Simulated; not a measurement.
Crystal: MnPt.

```
Pt Mn
1.0
     2.83000    0.00000    0.00000
     0.00000    2.83000    0.00000
     0.00000    0.00000    3.66000
Pt Mn
1 1
Direct
  0.50000 0.50000 0.50000
  0.00000 0.00000 0.00000
```

Base run:

```yaml
Program: an electronic-structure code
Functional: LDA
Potentials_or_basis: built-in PAW
Cutoff: "420 eV (not typed: the program's choice for these potentials)"
k_mesh: 9 × 9 × 7
Occupations: fermi-dirac, width 0.05 eV
Spin: collinear spin, ferromagnetic start
Starting_moments: "[0.0, 4.0] μB"
```

Its results: band gap on the k mesh none (metal or under the smearing width); pressure -11.4 GPa; net moment 4.01 μB per cell; site moments Pt +0.35; Mn +3.56 μB.

Problem. After a change of settings the same cell gave: band gap on the k mesh none (metal or under the smearing width); pressure -4.2 GPa; net moment 4.13 μB per cell; site moments Pt +0.36; Mn +3.69 μB. Which change was it?
A. functional from LDA to r2SCANh; cutoff from 420 eV (not typed: the program's choice for these potentials) to 500 eV (not typed: the program's choice for these potentials); k mesh from 9 × 9 × 7 to 5 × 5 × 4
B. functional from LDA to r2SCAN0; cutoff from 420 eV (not typed: the program's choice for these potentials) to 500 eV (not typed: the program's choice for these potentials); k mesh from 9 × 9 × 7 to 5 × 5 × 4
C. functional from LDA to PBEsol; occupations from fermi-dirac, width 0.05 eV to gaussian, width 0.05 eV
D. functional from LDA to HSE06; k mesh from 9 × 9 × 7 to 5 × 5 × 4

Solution. C.

Caveats: the PAW data sets come from PBE, with cores solved anew for the run's functional, which leaves a small shift of forces and pressure; spin-orbit coupling is left out, which moves the levels of the heavy elements (some runs).

Runs at the PBE level aren't shown here.

Wall-clock times with 2 atoms in the input: PBEsol single point, 1.4 s on 2 threads; LDA band structure, 10 s on one thread; r2SCAN0 single point, 29 s on 2 threads; r2SCANh single point, 54 s on 2 threads; HSE06 band structure, 2.1 min on 2 threads. They ran on various AMD EPYC and Intel Xeon processors. Launch command of the longest: `dft run input.yaml --threads 2 --pin off --max-ram 5632MiB --backend cpu --events-out ev --progress --plain --runs-dir out`. Each time covers all that its run computed. The hosts were shared, so the times are rough. The program was a development build.
